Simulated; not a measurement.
# MnBr2: equation of state with LDA

Crystal: MnBr2.

```
Br Mn
1.0
     3.82000    0.00000    0.00000
    -1.91000    3.30822    0.00000
     0.00000    0.00000    6.19000
Br Mn
2 1
Direct
  0.66667 0.33333 0.75000
  0.33333 0.66667 0.25000
  0.00000 0.00000 0.00000
```

```yaml
Program: an electronic-structure code
Task: equation of state
Functional: LDA
Potentials_or_basis: built-in PAW
Cutoff: 420 eV
Density_cutoff: 1680 eV
k_mesh: 7 × 7 × 4
Occupations: fermi-dirac, width 0.05 eV
Spin: collinear spin, ferromagnetic start
Starting_moments: "[0.0, 0.0, 4.0] μB"
```

```
Equilibrium volume                        : 24.11 Å³/atom (rough: see the caveat)
Bulk modulus at fixed shape and positions : 54 GPa (rough)
```

Energy against volume, from the lowest point:
| volume (Å³/atom) | energy (meV/atom) |
| --- | --- |
| 24.511 | 0.00 |
| 25.032 | 4.43 |
| 25.554 | 11.93 |
| 26.075 | 22.15 |
| 26.597 | 34.79 |
| 27.118 | 49.58 |
| 27.640 | 66.25 |

All runs of the series together: 34 s on 2 threads of Intel(R) Xeon(R) Platinum 8375C CPU @ 2.90GHz (Ice Lake), on a shared host.

Caveat: the minimum lies near or beyond the end of the volumes run; the cell was scaled at fixed shape and fractional positions, which overstates the stiffness of a crystal with free parameters, most of all of layers and chains.
